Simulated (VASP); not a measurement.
Runs of VASP 6.6.1 on VRu. Symmetry: Pm-3m, No. 221, cubic system. The conventional cell has a = 2.990 Å, b = 2.990 Å, c = 2.990 Å, α = 90.00°, β = 90.00°, γ = 90.00°. Around Ru (site symmetry m-3m) lie 8 V at 2.59 Å. Around V (site symmetry m-3m) lie 8 Ru at 2.59 Å. 

| level | pressure (GPa) | moment (μB) |
| --- | --- | --- |
| RPBE | - | 0.00 |
| PBE | - | 0.00 |
| SCAN | -1.3 | (a) |
| TB-mBJ | - | 0.02 |
| r2SCAN | (b) | 0.74 |

Alike in all rows: task band structure; potentials or basis VASP PAW PBE potentials, release 64 (Ru_pv, V_sv); spin collinear, ferromagnetic start; cell as given; k mesh 7 × 7 × 7; cutoff (eV) 520; smearing fermi-dirac 0.05 eV.

Fill in the values left out.

(a) 0.72; (b) 2.5.

Caveats: the PAW data sets were made with another functional, which shifts forces and pressure a little (some runs).

Cost: 5 timed runs behind this (inputs of 2 atoms) took 29 to 95 s of wall time each (median 85 s), on one MPI rank of Intel Xeon 6975P-C (Granite Rapids). The hosts were shared with other jobs.
